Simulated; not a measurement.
Equation of state of ZnPt₃

```
Zn Pt
1.0
     3.89300    0.00000    0.00000
     0.00000    3.89300    0.00000
     0.00000    0.00000    3.89300
Zn Pt
1 3
Direct
  0.00000 0.00000 0.00000
  0.00000 0.50000 0.50000
  0.50000 0.00000 0.50000
  0.50000 0.50000 0.00000
```

The cell comes from COD entry 1522607, which wasn't checked; take it as a given geometry.

Spin–orbit coupling is left out, though it moves levels of the heavy atoms by tenths of an eV or more.

Methods: DFT, PBEsol, all-electron LAPW, scalar-relativistic; DFT, PBEsol, PAW with the program's default frozen-core files, scalar-relativistic.

For LAPW: a Γ-centred 9×9×9 k mesh, Fermi–Dirac smearing of 0.03 eV, basis error target 1 meV/atom, no spin polarisation. PAW takes a cutoff of 420 eV at this cell (files made with PBE, cores remade for this functional). The runs share mesh, smearing and spin set-up. Plane-wave (PAW) pressures include the program's estimate of the Pulay term.

The cell above is scaled evenly, with fractional coordinates and shape held.

| V/V(cell) | V (Å³/atom) | P, LAPW (GPa) | P, PAW (GPa) | free energy over the lowest listed, PAW (meV/atom) |
| --- | --- | --- | --- | --- |
| 0.9400 | 13.865 | 13.25 | 13.26 | 26.3 |
| 0.9600 | 14.160 | 6.97 | 6.98 | 7.8 |
| 0.9800 | 14.455 | 1.44 | 1.44 | 0.2 |
| 0.9900 | 14.603 | -1.07 | -1.07 | 0.0 |
| 1.0000 | 14.750 | -3.42 | -3.43 | 2.1 |
| 1.0100 | 14.898 | ? | ? | ? |
| 1.0200 | 15.045 | -7.70 | -7.70 | 12.4 |
| 1.0400 | 15.340 | -11.45 | -11.45 | 30.1 |
| 1.0600 | 15.635 | -14.72 | -14.72 | 54.3 |

(1) Fill in the row V/V(cell) = 1.0100.

(2) What do Birch–Murnaghan fits to the pressures give?

Answers

(1) P, LAPW (GPa) = -5.63, P, PAW (GPa) = -5.64, free energy over the lowest listed, PAW (meV/atom) = 6.3.

(2) LAPW: V0 = 14.54 Å³/atom, B0 = 246 GPa, B0′ = 5.4; PAW: V0 = 14.54 Å³/atom, B0 = 246 GPa, B0′ = 5.4.

Timing: 18 timed runs behind this (inputs of 4 atoms) took 6 s to 2.7 min of wall time each (median 68 s), on one thread of Arm Neoverse V1 or Arm Neoverse V2. Launch command: `dft run input.yaml --threads 1 --pin off --max-ram 4096MiB --backend cpu --events-out ev --progress --plain --runs-dir out`. The hosts were shared with other jobs. The program was a development build.
